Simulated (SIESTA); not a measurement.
Here is a SIESTA 5.4.2 calculation.

File TaRu.fdf:

```
SystemName                      TaRu
SystemLabel                     TaRu
NumberOfSpecies                 2
NumberOfAtoms                   2
%block ChemicalSpeciesLabel
  1  73 Ta
  2  44 Ru
%endblock ChemicalSpeciesLabel

UseStructFile                   true

%block kgrid.MonkhorstPack
    9   0   0  0.0
    0   9   0  0.0
    0   0   8  0.0
%endblock kgrid.MonkhorstPack
XC.Functional                   GGA
XC.Authors                      PBE
PAO.BasisSize                   DZP
PAO.EnergyShift                 0.003 Ry
Mesh.Cutoff                     800 Ry
OccupationFunction              FD
ElectronicTemperature           0.05 eV
MaxSCFIterations                120
SCF.MustConverge                false
SCF.Mixer.Method                Pulay
SCF.Mixer.Weight                0.25
SCF.Mixer.History               8
SCF.DM.Tolerance                5.0e-05
SCF.H.Tolerance                 1.0e-03 eV
WriteForces                     true
Charge.Mulliken                 end
%block PAO.Basis
  Ta 5
  n=5 0 2
    3.138 0.000
  n=6 0 2
    7.733 0.000
  n=5 1 2
    3.782 0.000
  n=6 1 1
    7.733
  n=5 2 2
    7.181 0.000
  Ru 5
  n=4 0 2
    2.997 0.000
  n=5 0 2
    8.634 0.000
  n=4 1 2
    3.435 0.000
  n=5 1 1
    8.634
  n=4 2 2
    5.937 0.000
%endblock PAO.Basis
```

Contents of TaRu.STRUCT_IN:

```
   3.0530000000     0.0000000000     0.0000000000
   0.0000000000     3.0530000000     0.0000000000
   0.0000000000     0.0000000000     3.3890000000
2
1  73    0.5018360000     0.5088510000     0.4846810000
2  44    0.0010170000    -0.0066490000    -0.0035920000
```

Potentials or basis: PseudoDojo 0.4 standard (PBE files), DZP (energy shift 0.003 Ry; two zetas on semicore shells).

Launch:

```bash
$ siesta TaRu.fdf > TaRu.out 2>&1
```

(1) Predict the largest force.

(2) Estimate the pressure.

(3) Predict the band gap on the k mesh.

Results:

(1) 0.408 eV/Å.

(2) 5.5 GPa.

(3) none (metal or under the smearing width).

Caveat: short orbitals over semicore shells can move pressures by several GPa; the basis of atomic orbitals isn't converged, which shifts pressures, moduli and gaps.

Cost: the PBE single point behind this (2 atoms in its input) took 1.7 min on one thread of Arm Neoverse V1. The host was shared, so the time is rough.
